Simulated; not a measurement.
# Barrier of one jump, Mn in ZnS

Method: DFT PBE, scalar-relativistic, plane waves, PAW. Run with 420 eV cutoff, 2×2×2 k-mesh, Gaussian smearing of 0.02 eV, collinear spin.

Host crystal, relaxed:

```
Zn S
1.0
     1.92310    1.11030    9.44929
    -1.92310    1.11030    9.44929
     0.00000   -2.22061    9.44929
Zn S
3 3
Direct
  0.99997 0.99997 0.99997
  0.22225 0.22225 0.22225
  0.44453 0.44453 0.44453
  0.08330 0.08330 0.08330
  0.52785 0.52785 0.52785
  0.30543 0.30543 0.30543
```

In a supercell of 18 host sites, Mn trades places with a neighbouring Zn vacancy, moving 3.84 Å between the relaxed ends. Climbing-image nudged elastic band at fixed cell with images 0 (start) to 4 (end), the path measured over all atoms, converged to 0.05 eV/Å; the order of the saddle wasn't checked, and the small cell leaves errors of about a tenth of an eV.

Supercell rows in host cell vectors: -1 -1 2; 1 -2 1; 0 0 1. Mn was set at (0.000, 0.000, 0.000) of the host cell.

At the relaxed start Mn has 2 S at 2.18 Å, 1 S at 2.19 Å, 1 S at 2.32 Å.

Problem. How high is the barrier, and where does the atom pass?

Solution. 1.39 eV at image 3, where Mn has 1 S at 2.19 Å, 1 S at 2.20 Å, 1 S at 2.31 Å, 1 Zn at 3.09 Å.

Cost: 1 run of about 41 core-minutes, on Intel Xeon Processor @ 2.70GHz (shared hosts).